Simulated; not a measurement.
A plane-wave DFT run (scalar-relativistic PAW potentials unless the input names others): input and command.

```yaml
crystal:
  lattice:
    - [2.5208165609, 0.0, 0.0]
    - [-1.2604082804, 2.18309118, 0.0]
    - [0.0, 0.0, 8.620292814]
  atoms:
    - { symbol: C, position: [0.33333333, 0.66666667, -0.0117318521] }
    - { symbol: C, position: [0.66666667, 0.33333333, 0.0117318521] }
basis:
  ecutwfc: 420
kpoints:
  mp_grid: { grid: [18, 18, 4] }
hamiltonian:
  xc: pbesol
scf:
  occupations: { method: gaussian, width: 0.1 }
  mixing: { algorithm: broyden, beta: 1.0, ndim: 1, preconditioner: none }
  max_iter: 80
output:
  forces: true
  eigenvalues: true
  stress: true
```

```bash
dft run input.yaml --threads 1 --pin off --max-ram 1331MiB --backend cpu --events-out ev --progress --plain --runs-dir out
```

Abridged log:
```
Basis set: ecut = 420 eV, 935 PW (Γ), exchange–correlation on 36×36×120 points (8 copies of the dense FFT grid, shifted against one another)
Bands: 8, of which v1, the nominal top of the filled ones, is band 4 counted from 1 (3 counted from 0)
Symmetry: 12 space group operations
k-points: 138 of 1296
SCF iter   1: F=—  HF=-492.941919 eV  |F-HF|=—  |Δ(HF+E_count)|=         —  Δρ=2.11e-3  dr2=1.10e-3  ethr=1.77e-3  ⟨swp⟩=5.9  Hψ=8324  notcnv=0
SCF iter   2: F=—  HF=-492.942532 eV  |F-HF|=—  |Δ(HF+E_count)|=   6.12e-4  Δρ=2.67e-4  dr2=1.99e-5  ethr=1.37e-5  ⟨swp⟩=2.2  Hψ=3239  notcnv=0  κ⁻¹=1.0e0(r=1)
SCF iter   3: F=—  HF=-492.942525 eV  |F-HF|=—  |Δ(HF+E_count)|=   6.56e-6  Δρ=3.28e-5  dr2=3.80e-7  ethr=2.49e-7  ⟨swp⟩=2.5  Hψ=1702  notcnv=0  κ⁻¹=1.0e0(r=1)
SCF iter   4: F=-492.942525 eV  HF=-492.942525 eV  |F-HF|=3.12e-8  |Δ(HF+E_count)|=   1.22e-7  Δρ=7.89e-6  dr2=4.26e-8  ethr=1.25e-9  ⟨swp⟩=7.3  Hψ=6474  notcnv=0
SCF 1 converged in 4 iterations: F = -492.942525 eV  dr2 = 4.26e-8
SCF converged after 4 iterations
Stability not checked: this state was not tested for a lower state beside it, because the mixer in use, unlike msr1, does not test its closes by its own steps (another_mixer; see scf.mixing.algorithm and scf.lower_state_search)
Free energy (F): -492.942525 eV
Harris-Foulkes:  -492.942525 eV  (|F-HF|=3.12e-8)
Internal energy: -492.941828 eV  (E = F + TS)
E sigma→0 (E₀):  -492.942177 eV
Entropy (-TS):   -0.000697 eV (-0.348 meV/atom)
Fermi energy:    -0.344547 eV
--- Forces (eV/Å), atoms counted from 1 ---
  atom   1  C      0.00000000     0.00000000     3.44431641
  atom   2  C      0.00000000     0.00000000    -3.44431641
--- Stress (GPa, compression-positive) ---
      -10.682276       0.000000       0.000000
        0.000000     -10.682276       0.000000
        0.000000       0.000000      -2.354133
  P = ⅓ Tr σ = -7.9062 GPa (-79.062 kbar)
```

One setting here is unusual or wrong in general: mixing far too strong (scf.mixing: not typed → {"algorithm": "broyden", "beta": 1.0, "ndim": 1, "preconditioner": "none"}). For this cell it did little harm to the result: the run converged in 4 SCF iterations (reference: 6) with an energy at zero smearing within 0.01 meV/atom of the reference's, pressure -7.91 GPa, largest force 3.444 eV/Å, no gap on the mesh. A reference run from the same start on usual settings converged with pressure -7.90 GPa, largest force 3.444 eV/Å, no gap on the mesh.

Of two timed runs behind this (inputs of 2 atoms), the shorter needed 5.1 s of wall time and the longer 7.2 s, on one thread (processor not recorded). Among them: PBEsol single point, 7.2 s. The program was a development build.
